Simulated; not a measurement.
Here is a calculation.

input.yaml

```yaml
crystal:
  lattice:
    - [2.799886, 0.0, 0.0]
    - [-0.001309, 4.1710899291, 0.0]
    - [-0.451859, -0.0090649934, 4.6490631623]
  atoms:
    - { symbol: Ni, position: [0.020959, 0.24946, 0.178047], spin: 1.0 }
    - { symbol: Ni, position: [0.979041, 0.75054, 0.821953], spin: 1.0 }
    - { symbol: Ti, position: [0.564608, 0.749553, 0.288322], spin: 1.0 }
    - { symbol: Ti, position: [0.435392, 0.250447, 0.711678], spin: 1.0 }
hamiltonian:
  xc: lda
  pseudopotentials: { kind: paw }
magnetization:
  spin_polarized: true
kpoints:
  mp_grid: { grid: [10, 7, 6] }
scf:
  occupations: { method: fermi_dirac, width: 0.05 }
output:
  forces: true
  stress: true
  eigenvalues: true
relax:
  f_tol: 0.01
  max_steps: 40
  cell: { stress_tol: 0.05 }
```

Potentials or basis: built-in PAW.

Run with:

```sh
$ dft run input.yaml --threads 2 --pin off --max-ram 5632MiB --backend cpu --events-out ev --progress --plain --runs-dir out
```

(1) Predict the absolute moment.

(2) Estimate the relaxed cell.

(3) Estimate the space group after relaxing (to 0.05 Å).

(4) Predict the relaxed volume.

Results:

(1) 0.00 μB per cell.

(2) a = 2.838 Å, b = 3.934 Å, c = 4.786 Å, α = 90.00°, β = 105.96°, γ = 90.00°.

(3) P2_1/m (No. 11).

(4) 12.84 Å³/atom.

Caveat: the PAW data sets come from PBE, with cores solved anew for the run's functional, which leaves a small shift of forces and pressure; the starting moments weren't kept.

Timing: the LDA cell relaxation behind this (4 atoms in its input) took 9 min of wall time on 2 threads of Arm Neoverse V2, with a peak memory of 0.84 GiB. The host was shared with other jobs. The program was a development build.
